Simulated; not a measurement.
**Spin spirals in CrPdO2 (R-3m)**

The geometry is a structure from the Materials Project, held fixed and not relaxed.

Functional, mesh and filling: LDA, 10×10×10 k mesh, Fermi–Dirac smearing of 0.05 eV. PAW means the program on its default frozen-core files. Site moments are integrated in spheres about the atoms.

Input of the first run:

```yaml
crystal:
  lattice:
    - [1.4720562901, 0.8498920953, 6.0193976397]
    - [-1.4720562901, 0.8498920953, 6.0193976397]
    - [0.0, -1.6997841907, 6.0193976397]
  atoms:
    - { symbol: Cr, position: [0.5, 0.5, 0.5], spin: 2.3, spin_axis: [1.0, 0.0, 0.0] }
    - { symbol: Pd, position: [0.0, 0.0, 0.0] }
    - { symbol: O, position: [0.88867409, 0.88867409, 0.88867409] }
    - { symbol: O, position: [0.11132591, 0.11132591, 0.11132591] }
magnetization:
  noncollinear: true
  spin_spiral: { q: [0.0, 0.0, 0.0] }
kpoints:
  mp_grid: { grid: [10, 10, 10] }
scf:
  occupations: { method: fermi_dirac, width: 0.05 }
  lower_state_search: "off"
hamiltonian:
  xc: lda
  pseudopotentials: { kind: paw }
output:
  eigenvalues: false
```

Command: `dft run input.yaml --threads 2 --pin off --max-ram 6144MiB --backend cpu --events-out ev --progress --plain --runs-dir out`

The input for «spiral at 0.8 of the way from Γ to F» by PAW differs from it in these lines, output keys apart:

```diff
-  spin_spiral: { q: [0.0, 0.0, 0.0] }
+  spin_spiral: { q: [0.4, 0.0, 0.4] }
```

Flat spirals without spin–orbit coupling: moments start in the xy plane and turn about z by q·R from cell to cell, and their directions inside a cell are free. q runs from Γ to F = (0.500, 0.000, 0.500) in reciprocal cell vectors. Energies count from each method's run at q = 0. Each q is a vector of the k mesh, and the mesh is shifted by q/2 where needed, so that both spin components are sampled on the same points as at q = 0.

| fraction of Γ–F | q (1/Å) | ΔF PAW (meV/cell) | largest moment, PAW (μB) |
| --- | --- | --- | --- |
| 0.000 | 0.000 | 0.0 | ? |
| 0.200 | 0.256 | -5.8 | 2.24 |
| 0.400 | 0.512 | -20.9 | ? |
| 0.600 | 0.768 | -33.5 | 2.20 |
| 0.800 | 1.024 | -42.1 | 2.18 |
| 1.000 | 1.280 | -45.5 | 2.17 |

Problem. Give the missing entry: row "0.400", column "largest moment, PAW (μB)".

Solution. 2.22.

Problem. What belongs in the row "0.000", column "largest moment, PAW (μB)"?

Solution. 2.26.

The lowest point lies at 1.000 of the way, 45.5 meV/cell under q = 0, so the antiferromagnetic state at the zone boundary wins along this line.

Problem. The line ends at half a reciprocal vector. Fit ΔF(f) = A₁(1 − cos πf) + A₂(1 − cos 2πf) to the PAW points, leaving out f = 0.800. What does it give?

Solution. A₁ = -22.7 and A₂ = -2.5 meV/cell, with a worst miss of 0.8 meV. At f = 0.800 the fit gives -42.7 meV against the computed -42.1. In a Heisenberg model A₁ and A₂ sum the couplings to the first and second lattice planes normal to q.

The PAW files were made with PBE; the program remakes their cores once for the run's functional and then keeps them frozen. The runs typed with the search for lower states off end where their start leads.

Timing: 6 timed runs behind this (inputs of 4 atoms) took 70 s to 3.9 min of wall time each (median 2.9 min), on 2 threads of Arm Neoverse V1. The hosts were shared, and the program was a development build.
